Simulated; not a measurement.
# Two runs on LaMg3

The cell is COD entry 1522791, as deposited and not checked against the literature; nothing was relaxed. It is an old determination, and later ones may differ.

First run: DFT, PBE, PAW with the program's default frozen-core files, scalar-relativistic.

Command: `dft run input.yaml --threads 1 --pin off --max-ram 3072MiB --backend cpu --events-out ev --progress --plain --runs-dir out` The run took about 37 s on 1 thread of a shared machine.

```yaml
crystal:
  lattice:
    - [0.0, 3.7465, 3.7465]
    - [3.7465, 0.0, 3.7465]
    - [3.7465, 3.7465, 0.0]
  atoms:
    - { symbol: La, position: [0.0, 0.0, 0.0] }
    - { symbol: Mg, position: [0.5, 0.5, 0.5] }
    - { symbol: Mg, position: [0.25, 0.25, 0.25] }
    - { symbol: Mg, position: [0.75, 0.75, 0.75] }
kpoints:
  mp_grid: { grid: [9, 9, 9] }
  band_path:
    path:
      - [0.0, 0.0, 0.0]
      - [0.5, 0.0, 0.5]
      - [0.625, 0.25, 0.625]
      - [0.375, 0.375, 0.75]
      - [0.0, 0.0, 0.0]
      - [0.5, 0.5, 0.5]
      - [0.5, 0.25, 0.75]
      - [0.5, 0.0, 0.5]
    npoints: 8
scf:
  occupations: { method: fermi_dirac, width: 0.03 }
hamiltonian:
  xc: pbe
  pseudopotentials: { kind: paw }
output:
  forces: true
  stress: true
  eigenvalues: true
  efg: { contact_densities: true }
  populations: true
  bader: true
  dos: { projected: true, de: 0.2, e_range: [-14, 8] }
  write_density: true
  write_potential: true
  elf: true
  volumetric_format: npy
```

Result: converged; pressure 0.23 GPa; 6 SCF iterations.

Spin–orbit coupling is left out, though it moves levels of the heavy atoms by tenths of an eV or more.

The input is then changed:

```diff
@@ -24,6 +24,7 @@
 scf:
   occupations: { method: fermi_dirac, width: 0.03 }
+  eigensolver: { kind: davidson }
 hamiltonian:
-  xc: pbe
+  xc: pbesol
   pseudopotentials: { kind: paw }
 output:
@@ -33,9 +34,5 @@
   efg: { contact_densities: true }
   populations: true
-  bader: true
-  dos: { projected: true, de: 0.2, e_range: [-14, 8] }
-  write_density: true
-  write_potential: true
-  elf: true
-  volumetric_format: npy
+basis:
+  precision: f64
```

Q: What does the second run give?

A: It converged; pressure -0.97 GPa; 6 SCF iterations.
